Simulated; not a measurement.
Hg: all-electron results

```
Hg
1.0
    -2.06969    2.06969    1.80226
     2.06969   -2.06969    1.80226
     2.06969    2.06969   -1.80226
Hg
1
Direct
  0.00000 0.00000 0.00000
```

The cell is the one relaxed in the Materials Project (mp-569289), not relaxed further here; entries there can be hypothetical.

Spin–orbit coupling is left out, though it moves levels of the heavy atoms by tenths of an eV or more.

Method: DFT, r2SCAN, all-electron LAPW, scalar-relativistic.

The runs use a Γ-centred 13×13×13 k mesh, Fermi–Dirac smearing of 0.08 eV, basis error target 0.5 meV/atom, no spin polarisation.

- Pressure at this cell: -14.3 kbar
- Band gap: none: bands cross the Fermi level, a metal
- Volume per atom: 30.88 Å³

(1) Predict this quantity. Density of states at the Fermi level (0.2 eV bin).

(2) Predict this quantity. Stress xx, yy, zz (compression positive).

Results:

(1) 0.09 states/eV per cell.

(2) -1.54, -1.54, -1.22 GPa.

The run behind this took 24 s (wall time) on one thread of Arm Neoverse V2. Launch command: `dft run input.yaml --threads 1 --pin off --max-ram 2048MiB --backend cpu --events-out ev --progress --plain --runs-dir out`. The host was shared, so the time is rough. The program was a development build.
